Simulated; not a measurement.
LiF with Na replacing Li — gradients around a point defect

Defect: Na replacing Li, neutral cell, 54 atoms; a supercell of LiF (rock salt type, Fm-3m) built from an entry of the Crystallography Open Database (COD), with the ions relaxed around the defect (PBE).

```cif
data_NaLi26F27
_symmetry_space_group_name_H-M 'Fm-3m'
_symmetry_Int_Tables_number 225
_cell_length_a 12.0840
_cell_length_b 12.0840
_cell_length_c 12.0840
_cell_angle_alpha 90.000
_cell_angle_beta 90.000
_cell_angle_gamma 90.000
loop_
_atom_site_label
_atom_site_type_symbol
_atom_site_symmetry_multiplicity
_atom_site_Wyckoff_symbol
_atom_site_fract_x
_atom_site_fract_y
_atom_site_fract_z
Na Na 4 a 0.0000 0.0000 0.0000
Li2 Li 48 h 0.1688 0.1688 0.0000
Li5 Li 32 f 0.3337 0.1663 0.1663
Li15 Li 24 e 0.5000 0.5000 0.3344
F28 F 32 f 0.1665 0.1665 0.1665
F30 F 24 e 0.5000 0.5000 0.1762
F32 F 48 i 0.5000 0.3330 0.3330
F41 F 4 b 0.5000 0.5000 0.5000
```

One atom of each set is listed; the run and its k-mesh use a cell of 54 atoms with edges of 8.54, 8.54, 8.54 Å.

Level of theory: DFT, PBE, plane waves and PAW, scalar-relativistic, 420 eV cutoff, Γ-centred 3×3×3 k-points, Fermi–Dirac smearing 0.01 eV.

V_zz is the principal component of the electric field gradient with the largest magnitude, η = (V_xx − V_yy)/V_zz and C_Q = eQV_zz/h.

Moments used: Q(23Na) = 104.0 mb; Q(7Li) = -40.10 mb. A dash for C_Q marks nuclei without such a moment.

(1) What gradients do the nuclei at and around the defect feel?

Results:

(1) The run is not spin-polarised.

```
site  atoms alike  distance (Å)  V_zz (10²¹ V/m²)     η  C_Q (MHz)
  Na            1          0.00              0.00     –          0
 F30            6          2.13             -1.15  0.00          –
 Li2           12          2.88             0.033  0.88     -0.032
 F28            8          3.49             0.050  0.00          –
Li15            6          4.04            -0.044  0.00      0.042
 F32           12          4.50             -0.58  0.25          –
 Li5            8          4.93            <0.005     –         ≈0
 F41            1          6.04              0.00     –          –
```

In the pure host every site is cubic and has no gradient, so all of these come from the defect and its images; values under about 0.05 can also be noise of the relaxation.

The impurity has 6 F at 2.13 Å.

The defect repeats with the cell of 54 atoms, so it feels its images. F32, Li5 and F41 lie about as near to a second image as to the first, so V_zz and η there (zeros too) aren't those beside a lone defect. The relaxation keeps the site symmetry m-3m of the start, so the impurity can't leave its site; a start off the site could end lower.

Time and hardware: the run behind this (54 atoms in its input) took 2 min of wall time on one thread of Arm Neoverse V1, with a peak memory of 1 GiB. Command: `dft run input.yaml --threads 1 --pin off --max-ram 3072MiB --backend cpu --events-out ev --progress --plain --runs-dir out`. The machine was shared, so the time is rough. The program was a development build.
